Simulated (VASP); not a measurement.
# CdTe (F-43m) in VASP: single point with PBE

Aim: the single point of CdTe with PBE.

Everything below comes from runs of VASP 6.6.1. Logs are shortened: lines on timing, memory, paths and dates and some standing lists are left out, and cuts for length are marked.

**Measured values to compare with.**

A printed reference work, data compilation reports, for a bulk crystal of CdTe at 0 K: band gap 1.607 eV.

The runs below are set against these values where they give the same quantity.

### 1 The cell of the first run

It takes space group F-43m (No. 216, cubic). Conventional cell: a = 6.560 Å, b = 6.560 Å, c = 6.560 Å, α = 90.00°, β = 90.00°, γ = 90.00°. Within 3.7 Å of Cd (site symmetry -43m) lie 4 Te at 2.84 Å. Within 3.7 Å of Te (site symmetry -43m) lie 4 Cd at 2.84 Å.

### 2 Single point, PBE

The input, INCAR:

```
SYSTEM = CdTe
PREC = Accurate
ENCUT = 500
EDIFF = 1E-6
ISMEAR = 0
SIGMA = 0.01
LREAL = .FALSE.
LASPH = .TRUE.
NELM = 120
ALGO = Normal
ISIF = 2
LWAVE = .FALSE.
LCHARG = .FALSE.
GGA = PE
NBANDS = 16
GGA_COMPAT = .FALSE.
```

The input, KPOINTS:

```
regular mesh
0
G
  8 8 8
  0 0 0
```

The input, POSCAR:

```
CdTe
1.0
    0.0000000000      3.2799012430      3.2799012430
    3.2799012430      0.0000000000      3.2799012430
    3.2799012430      3.2799012430      0.0000000000
Cd Te
1 1
Direct
    0.0000000000      0.0000000000      0.0000000000
    0.2500000000      0.2500000000      0.2500000000
```

Potentials or basis: VASP PAW PBE potentials, release 64 (Cd, Te).

Run with:

```
cat potpaw_PBE.64/Cd/POTCAR potpaw_PBE.64/Te/POTCAR > POTCAR
mpirun -np 1 vasp_std > vasp.out
```

OUTCAR:

```text
SYSTEM = CdTe
   PREC = Accurate
   ENCUT = 500
   EDIFF = 1E-6
   ISMEAR = 0
   LREAL = .FALSE.
   LASPH = .TRUE.
   NELM = 120
   ISIF = 2
   GGA = PE

 ion  position               nearest neighbor table
   1  0.000  0.000  0.000-   2 2.84   2 2.84   2 2.84   2 2.84
   2  0.250  0.250  0.250-   1 2.84   1 2.84   1 2.84   1 2.84

  LATTYP: Found a face centered cubic cell.
 ALAT       =     6.5598024860

  Lattice vectors:

 A1 = (   0.0000000000,   3.2799012430,   3.2799012430)
 A2 = (   3.2799012430,   0.0000000000,   3.2799012430)
 A3 = (   3.2799012430,   3.2799012430,   0.0000000000)

Analysis of symmetry for initial positions (statically):
[... 5 lines left out ...]
 face centered cubic supercell.

 Subroutine GETGRP returns: Found 24 space group operations
 (whereof 24 operations were pure point group operations)
 out of a pool of 48 trial point group operations.

The static configuration has the point symmetry T_d .

Analysis of symmetry for dynamics (positions and initial velocities):
[... 5 lines left out ...]
 face centered cubic supercell.

 Subroutine GETGRP returns: Found 24 space group operations
 (whereof 24 operations were pure point group operations)
 out of a pool of 48 trial point group operations.

The dynamic configuration has the point symmetry T_d .

 Subroutine INISYM returns: Found 24 space group operations
 (whereof 24 operations are pure point group operations),
 and found     1 'primitive' translations

----------------------------------------------------------------------------------------

                                     Primitive cell

  volume of cell :      70.5687

  direct lattice vectors                    reciprocal lattice vectors
     0.000000000  3.279901243  3.279901243    -0.152443614  0.152443614  0.152443614
     3.279901243  0.000000000  3.279901243     0.152443614 -0.152443614  0.152443614
     3.279901243  3.279901243  0.000000000     0.152443614  0.152443614 -0.152443614

  length of vectors
     4.638480821  4.638480821  4.638480821     0.264040085  0.264040085  0.264040085

  position of ions in fractional coordinates (direct lattice)
     0.000000000  0.000000000  0.000000000
     0.250000000  0.250000000  0.250000000

  ion indices of the primitive-cell ions
   primitive index   ion index
                 1           1
                 2           2

----------------------------------------------------------------------------------------

[... 61 lines left out ...]
   ISTART =      0    job   : 0-new  1-cont  2-samecut
   ICHARG =      2    charge: 1-file 2-atom 10-const
   ISPIN  =      1    spin polarized calculation?
   LNONCOLLINEAR =      F non collinear calculations
   LSORBIT =      F    spin-orbit coupling
   LASPH  =      T    aspherical Exc in radial PAW
   ENCUT  =  500.0 eV  36.75 Ry    6.06 a.u.   8.46  8.46  8.46*2*pi/ulx,y,z
   NELM   =    120;   NELMIN=  2; NELMDL= -5     # of ELM steps
   EDIFF  = 0.1E-05   stopping-criterion for ELM
   LREAL  =      F    real-space projection
   EDIFFG = 0.1E-04   stopping-criterion for IOM
   NSW    =      0    number of steps for IOM
   IBRION =     -1    ionic relax: 0-MD 1-quasi-New 2-CG
   NFREE  =      0    steps in history (QN), initial steepest desc. (CG)
   ISIF   =      2    stress and relaxation
   ISYM   =      2    0-nonsym 1-usesym 2-fastsym
   POTIM  = 0.5000    time-step for ionic-motion
   TEBEG  =    0.0;   TEEND  =   0.0 temperature during run
   PSTRESS=    0.0 pullay stress
   NELECT =      18.0000    total number of electrons
   NUPDOWN=      -1.0000    fix difference up-down
   EMIN   =  10.00;   EMAX   =-10.00  energy-range for DOS
   EFERMI =   0.00;   METHOD = LEGACY
   ISMEAR =     0;   SIGMA  =   0.01  broadening in eV -4-tet -1-fermi 0-gaus
   EFERMI_NEDOS =   21; number of points for ismear=-14 and -15
   IALGO  =     38    algorithm
   IMIX   =      4    mixing-type and parameters
     AMIX     =   0.40;   BMIX     =  1.00
     AMIX_MAG =   1.60;   BMIX_MAG =  1.00
  volume/ion in A,a.u.               =      35.28       238.11
  Fermi-wavevector in a.u.,A,eV,Ry     =   1.038233  1.961976 14.666102  1.077928
  Thomas-Fermi vector in A             =   2.172708
   LORBIT       =      0    0 simple, 1 ext, 2 COOP (PROOUT), +10 PAW based schemes
   GGA     = PE    functional components
   LHFCALC =     F    Hartree Fock is set to
   AEXX    =    0.0000 exact exchange contribution
   IVDW    =     0    specifies the selected vdW correction
   LEPSILON=     F    determine dielectric tensor
   LRPA    =     F    only Hartree local field effects (RPA)
 non-spin polarized calculation
 Gauss-broadening in eV      SIGMA  =   0.01
  energy-cutoff  :      500.00
  volume of cell :       70.57
 maximum number of plane-waves:      1812
 NGX is ok and might be reduce to    36
   NGX = 17   NGY = 17   NGZ = 17

 number of electron      18.0000006 magnetization

 Free energy of the ion-electron system (eV)
  ---------------------------------------------------
  ext. energy  EPLUGINS =         0.00000000
  ---------------------------------------------------
  free energy    TOTEN  =        -4.80492311 eV

  energy without entropy =       -4.80492311  energy(sigma->0) =       -4.80492311

 E-fermi :   2.1336     XC(G=0):  -8.4250

 val. band max:        2.0238070195   @ k =   0.0000   0.0000   0.0000
 cond. band min:       2.6857452746   @ k =   0.0000   0.0000   0.0000
 fundamental gap:      0.6619382551
 Fermi energy:         2.1336179434

 k-point     1 :       0.0000    0.0000    0.0000
  band No.  band energies     occupation
      1      -8.9486      2.00000
      2      -6.1432      2.00000
      3      -6.1432      2.00000
      4      -6.1432      2.00000
      5      -5.9086      2.00000
      6      -5.9086      2.00000
[... 433 lines left out ...]
      3      -6.0525      2.00000
      4      -5.9220      2.00000
      5      -5.9034      2.00000
      6      -5.4984      2.00000
[... 8 lines left out ...]
     15      12.0838      0.00000
     16      12.5428      0.00000

 [... further k-points ...]
[... 5 lines left out ...]
  --------------------------------------------------------------------------------------
  -------------------------------------------------------------------------------------
  Total        0.4937101      0.4937101      0.4937101      0.0000000      0.0000000      0.0000000
  in kB       11.2090879     11.2090879     11.2090879      0.0000000      0.0000000      0.0000000
  external PRESSURE =      11.2090879 kB  Pullay stress =       0.0000000 kB

 VOLUME and BASIS-vectors are now :
 -----------------------------------------------------------------------------
  energy-cutoff  :      500.00
  volume of cell :       70.57
      direct lattice vectors                 reciprocal lattice vectors
     0.000000000  3.279901243  3.279901243    -0.152443614  0.152443614  0.152443614
     3.279901243  0.000000000  3.279901243     0.152443614 -0.152443614  0.152443614
     3.279901243  3.279901243  0.000000000     0.152443614  0.152443614 -0.152443614

 POSITION                                       TOTAL-FORCE (eV/Angst)
 -----------------------------------------------------------------------------------
      0.00000      0.00000      0.00000         0.000000     -0.000000     -0.000000
      1.63995      1.63995      1.63995        -0.000000      0.000000      0.000000
 -----------------------------------------------------------------------------------
    total drift:                                0.000000      0.000000      0.000000

  FREE ENERGIE OF THE ION-ELECTRON SYSTEM (eV)
  ---------------------------------------------------
  free  energy   TOTEN  =        -4.8049231091 eV

  energy  without entropy=       -4.8049231091  energy(sigma->0) =       -4.80492311
```

OSZICAR:

```text
N       E                     dE             d eps       ncg     rms          rms(c)
DAV:   1     0.992917409042E+02    0.99292E+02   -0.81731E+03   928   0.951E+02
DAV:   2    -0.146914685312E+01   -0.10076E+03   -0.96173E+02  1152   0.233E+02
DAV:   3    -0.500244149791E+01   -0.35333E+01   -0.35295E+01  1144   0.456E+01
DAV:   4    -0.503650073140E+01   -0.34059E-01   -0.34058E-01  1416   0.382E+00
DAV:   5    -0.503668167511E+01   -0.18094E-03   -0.18094E-03  1176   0.219E-01    0.521E+00
DAV:   6    -0.481868512620E+01    0.21800E+00   -0.37486E-01  1112   0.711E+00    0.432E+00
DAV:   7    -0.480355494394E+01    0.15130E-01   -0.10413E-01  1088   0.206E+00    0.168E+00
DAV:   8    -0.480449403082E+01   -0.93909E-03   -0.10198E-02  1024   0.114E+00    0.453E-01
DAV:   9    -0.480482822156E+01   -0.33419E-03   -0.96730E-04  1112   0.319E-01    0.101E-01
DAV:  10    -0.480488350305E+01   -0.55281E-04   -0.11009E-04  1144   0.102E-01    0.552E-02
DAV:  11    -0.480492401337E+01   -0.40510E-04   -0.81199E-05  1056   0.557E-02    0.380E-02
DAV:  12    -0.480492310906E+01    0.90431E-06   -0.31915E-06  1128   0.136E-02
   1 F= -.48049231E+01 E0= -.48049231E+01  d E =-.141272E-56
```

stdout:

```text
POSCAR found type information on POSCAR CdTe
 POSCAR found :  2 types and       2 ions
 scaLAPACK will be used
 LDA part: xc-table for (Slater+PW92), standard interpolation
 POSCAR, INCAR and KPOINTS ok, starting setup
 FFT: planning ... GRIDC
 FFT: planning ... GRID_SOFT
 FFT: planning ... GRID
 WAVECAR not read
 entering main loop
```

Run time: 48 s. Hardware: 1 thread of Intel Xeon 8259CL, shared host; peak memory 0.21 GiB.

Results:

```
Free energy            : -4.8049 eV
Pressure               : 1.1 GPa
Band gap on the k mesh : 0.66 eV, direct
```

Caveat: spin-orbit coupling is left out, which moves the levels of the heavy elements.

### 3 How close it comes

Step 2. Measured gap of CdTe: 1.607 eV (0 K; a printed reference work, data compilation). This calculation gives 0.66 eV (-0.95 eV). Spin-orbit coupling on Cd, Te is left out. The value is that of PBE, without temperature or zero-point motion. Semilocal functionals fall short of measured gaps as a rule.
